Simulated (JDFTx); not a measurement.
The system is In2Au.

```
CELL_PARAMETERS angstrom
0.00000 3.25100 3.25100
3.25100 0.00000 3.25100
3.25100 3.25100 0.00000
ATOMIC_POSITIONS crystal
Au 0.00000 0.00000 0.00000
In 0.75000 0.75000 0.75000
In 0.25000 0.25000 0.25000
```

| Property | Result |
| --- | --- |
| Program | JDFTx 1.7.0 (patched build) |
| Task | single point |
| Functional | PBEsol |
| Potentials or basis | PseudoDojo-SR-PBEsol-0.4.1-standard with smoothed tails |
| Cutoff | 1034 eV |
| Density cutoff | 8272 eV |
| k mesh | 7 × 7 × 7 |
| Occupations | fermi-dirac, width 0.05 eV |
| Spin | no spin polarisation |

On this cell: pressure 1.6 GPa; largest force zero by symmetry; band gap on the k mesh none (metal or under the smearing width).

The same run follows on a disturbed copy (atoms moved at random, drawn with an rms of 0.05 Å):

```xyz
3
Lattice="0.0000 3.2510 3.2510 3.2510 0.0000 3.2510 3.2510 3.2510 0.0000" Properties=species:S:1:pos:R:3 pbc="T T T"
Au    0.0200    0.0297    0.0156
In    4.9081    4.8397    4.9181
In    1.5866    1.5791    1.6154
```

**Question.** What changes?

**Answer.** The energy (extrapolated to zero smearing) moves by +10.2 meV/atom; pressure 2.0 GPa; largest force 0.513 eV/Å; band gap on the k mesh none (metal or under the smearing width).

Forces in eV/Å, atoms in the order of the input:
```
Au  -0.200 -0.468 -0.069
In  -0.117  0.186 -0.148
In   0.317  0.282  0.216
```

Stress tensor (GPa, compression positive):
```
2.05 0.76 0.16
0.76 1.82 0.89
0.16 0.89 2.04
```

Caveats: the empty levels aren't tightly converged (some runs).

Time and hardware: of two timed runs behind this (PBEsol single point; inputs of 3 atoms), the shorter took 3.6 min of wall time and the longer 30 min, on one thread of Arm Neoverse V2. Launch command: `jdftx -c 1 -i In2Au.in -o In2Au.out`. The hosts were shared with other jobs, which can slow a run.
